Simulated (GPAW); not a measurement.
The system is TePt.

```xyz
4
Lattice="4.2629 0.0000 0.0000 -2.1314 3.6918 0.0000 0.0000 0.0000 5.6618" Properties=species:S:1:pos:R:3 pbc="T T T"
Pt    0.0000    0.0000    0.0000
Pt    0.0000    0.0000    2.8309
Te    0.0000    2.4612    1.4154
Te    2.1314    1.2306    4.2463
```

Measurements of this composition are mostly on another form, of space group No. 166.

- Program: GPAW 26.7.0
- Task: relaxation of cell and atoms
- Functional: PBEsol
- Potentials or basis: PAW data sets generated in the run's folder for this functional
- Cutoff: 600 eV
- Basis: pw
- k mesh: 5 × 5 × 3
- Occupations: fermi-dirac, width 0.05 eV
- Spin: no spin polarisation

At the start: pressure -5.6 GPa; volume 22.28 Å³/atom.

**Question.** How do energy, volume and symmetry change on relaxing?

**Answer.** Over 4 steps the energy falls by 18.7 meV/atom and the volume is 21.27 Å³/atom (-4.5 %); space group P6_3/mmc (No. 194, to 0.05 Å).

Step by step:
```
step  energy change (eV)  largest force (eV/Å)  pressure (GPa)  volume (Å³)
   1              0.0000                0.0000           -5.64        89.10
   2             -0.0242                0.0000           -4.72        88.36
   3             -0.0746                0.0000            0.41        84.82
   4             -0.0749                0.0000           -0.03        85.09
```

Final structure:
```
Pt Te
1.0
     4.19868    0.00000    0.00000
    -2.09934    3.63617    0.00000
     0.00000    0.00000    5.57337
Pt Te
2 2
Direct
  0.00000 0.00000 0.00000
  0.00000 0.00000 0.50000
  0.33333 0.66667 0.25000
  0.66667 0.33333 0.75000
```

Caveat: the k mesh is coarse (spacing up to 0.37 Å⁻¹), so the values aren't converged; the real-space grid changes only in steps as the cell moves.

Timing: the PBEsol cell relaxation behind this (4 atoms in its input) took 56 s of wall time on one thread of Intel Xeon 6975P-C (Granite Rapids). The host was shared with other jobs, which can slow a run.
